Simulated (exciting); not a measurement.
Wanted: the native input for an exciting sodium run.

```
Task                                     : single point
Functional                               : LDA
Potentials or basis                      : all-electron LAPW+lo, shipped species files, valence relativity iora*
rgkmax                                   : 6.8
k mesh                                   : 5 × 5 × 5, shifted
Occupations                              : gaussian, width 0.05 eV
Spin                                     : no spin polarisation
outputlevel                              : high
gmaxvr (cutoff of density and potential) : 14 1/bohr
lmaxapw (and lmaxmat)                    : 10
lmaxvr                                   : 8
nempty                                   : 10
Valence relativity                       : iora*
epsengy                                  : 1e-05 Ha
epspot                                   : 1e-05 Ha
maxscl                                   : 60
Muffin-tin radii                         : Te 2.3, Mg 2.0 bohr
```

Crystal: MgTe.

```
Te Mg
1.0
     0.00000    2.97240    2.97240
     2.97240    0.00000    2.97240
     2.97240    2.97240    0.00000
Te Mg
1 1
Direct
  0.50000 0.50000 0.50000
  0.00000 0.00000 0.00000
```

The cell comes from a database or a generator and needn't be the stable form of this composition.

The input as run:

input.xml

```xml
<input>
  <title>MgTe</title>
  <structure speciespath="./" tshift="false">
    <crystal scale="1">
      <basevect>0.000000000000 5.617012899947 5.617012899947</basevect>
      <basevect>5.617012899947 0.000000000000 5.617012899947</basevect>
      <basevect>5.617012899947 5.617012899947 0.000000000000</basevect>
    </crystal>
    <species speciesfile="Te.xml" rmt="2.3">
      <atom coord="0.500000000000 0.500000000000 0.500000000000"/>
    </species>
    <species speciesfile="Mg.xml" rmt="2">
      <atom coord="0.000000000000 0.000000000000 0.000000000000"/>
    </species>
  </structure>
  <groundstate do="fromscratch" ngridk="5 5 5" rgkmax="6.8" gmaxvr="14" lmaxapw="10" lmaxmat="10" lmaxvr="8" xctype="LDA_PW" stype="Gaussian" swidth="0.00183747" nempty="10" ValenceRelativity="iora*" epsengy="1e-05" epspot="1e-05" maxscl="60" tforce="true" outputlevel="high"/>
</input>
```

Potentials or basis: all-electron LAPW+lo, shipped species files, valence relativity iora*.

The run is started by

```sh
$ OMP_NUM_THREADS=1 exciting_smp
```

Results of the run:

```
Band gap on the k mesh                            : 0.73 eV, indirect (least direct gap 2.00 eV)
All electrons inside the program's atomic spheres : Te 49.13; Mg 10.24 (radii Te 2.3, Mg 2.0 bohr)
```

Caveat: rgkmax is low for these elements, so energy differences scatter by about 1 meV per atom; spin-orbit coupling is left out, which moves the levels of the heavy elements; an odd mesh through Γ misses points on the zone boundary, where band edges often lie.

Run time: 26 s on 1 thread of Arm Neoverse V1 (shared host), peak memory 0.14 GiB.
